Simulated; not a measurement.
Wires are cut from relaxed bulk LiMg (Pm-3m, 19.92 Å³/atom, gap on the mesh 0.00 eV); atoms and period are relaxed, and energies count from that bulk.

Level of theory: DFT PBEsol, scalar-relativistic, plane waves, PAW.

Cutoff 420 eV, Gaussian smearing of 0.05 eV, energies at zero smearing, symmetry of each start kept, no spin polarisation.

| start | atoms | k mesh | excess energy (eV per host atom) | line energy (eV/Å) | period (Å) | gap on the mesh (eV) |
| --- | --- | --- | --- | --- | --- | --- |
| [111] wire, 12 host atoms a period* | 12 | 1×1×6 | 0.509 | 1.082 | 5.647 | 0 |
| [111] wire, 16 host atoms a period | 16 | 1×1×6 | 0.513 | 1.306 | 6.278 | 0 |

* ends far from its start.

Each run keeps its start's symmetry and one magnetic start, so lower states can exist.

Cost: 2 runs of about 4.7 core-minutes in all, on AMD EPYC 9R45 (Zen 5) (shared hosts).